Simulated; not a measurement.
Runs of the program on IrO2. The structure is cubic, space group Pa-3 (No. 205). The conventional cell has a = 4.903 Å, b = 4.903 Å, c = 4.903 Å, α = 90.00°, β = 90.00°, γ = 90.00°. Ir (site symmetry -3) has 6 O at 2.01 Å as nearest neighbours. O (site symmetry 3) has 3 Ir at 2.01 Å as nearest neighbours. Measurements of this composition are mostly on another form, of space group No. 136.

```csv
task,level,U,cell,k mesh,hubbard projectors,double counting,points for each segment of the path,gap on the mesh (eV),pressure (GPa),relaxed volume (Å³/atom),largest force (eV/Å)
single point,PBEsol+U,Ir d U = 4 eV,as given,5 × 5 × 5,ortho-atomic (the default),fll (the default),-,none,-5.8,-,0.08
single point,PBEsol,-,as given,5 × 5 × 5,-,-,-,none,-8.0,-,0.07
band structure,revPBE,-,as given,6 × 6 × 6,-,-,10,none,7.0,-,0.03
single point,PBEsol+U,Ir d U = 5 eV,as given,5 × 5 × 5,ortho-atomic (the default),fll (the default),-,none,-4.8,-,0.13
relaxation of cell and atoms,PBEsol,-,relaxed,6 × 6 × 6,-,-,-,none,0.0,9.58,-
single point,PBEsol+U,Ir d U = 2 eV,as given,5 × 5 × 5,ortho-atomic (the default),fll (the default),-,none,-7.3,-,0.01
band structure,LDA,-,as given,6 × 6 × 6,-,-,10,none,-15.3,-,0.12
relaxation of cell and atoms,RPBE,-,relaxed,6 × 6 × 6,-,-,-,none,0.0,10.12,-
single point,PBEsol+U,Ir d U = 6 eV,as given,5 × 5 × 5,ortho-atomic (the default),fll (the default),-,none,-3.5,-,0.19
single point,PBEsol+U,Ir d U = 3 eV,as given,5 × 5 × 5,ortho-atomic (the default),fll (the default),-,none,-6.6,-,0.03
band structure,RPBE,-,as given,6 × 6 × 6,-,-,10,none,8.6,-,0.02
single point,PBEsol+U,Ir d U = 8 eV,as given,5 × 5 × 5,ortho-atomic (the default),fll (the default),-,none,(b),-,(a)
```

Alike in all rows: potentials or basis built-in PAW; no spin polarisation; cutoff (eV) 420; smearing fermi-dirac 0.05 eV.

Question: Estimate the missing entries.

Answer: (a) 0.33; (b) -0.4.

Caveats: the PAW data sets come from PBE, with cores solved anew for the run's functional, which leaves a small shift of forces and pressure; U without spin polarisation on a metal has little footing (some runs); spin-orbit coupling is left out, which moves the levels of the heavy elements (some runs); the plane-wave basis is chosen anew once the cell has moved, so the energies of steps on either side of that aren't comparable (some runs); so large a pressure means that the cell lies far from this level's equilibrium, or that cutoff or potentials fall short (some runs).

A k mesh can miss the band edges, and the runs leave out spin-orbit coupling on Ir.

A gap of «none» marks a metal or a gap under the smearing width.

Runs at the PBE level aren't shown here.

Wall times with 12 atoms in the input: PBEsol single point, 1.9 s; PBEsol+U single point (6 runs), 2.9 to 3.5 s each; RPBE band structure, 4.8 s; LDA band structure, 7.8 s; revPBE band structure, 9.8 s; PBEsol cell relaxation, 12 s; RPBE cell relaxation, 21 s. They ran on 4 threads of various AMD EPYC, Arm Neoverse and Intel Xeon processors. Launch command: `dft run input.yaml --threads 4 --pin off --max-ram 11264MiB --backend cpu --events-out ev --progress --plain --runs-dir out`. The times give a sense of scale, and aren't a controlled comparison. The hosts were shared, and the program was a development build.
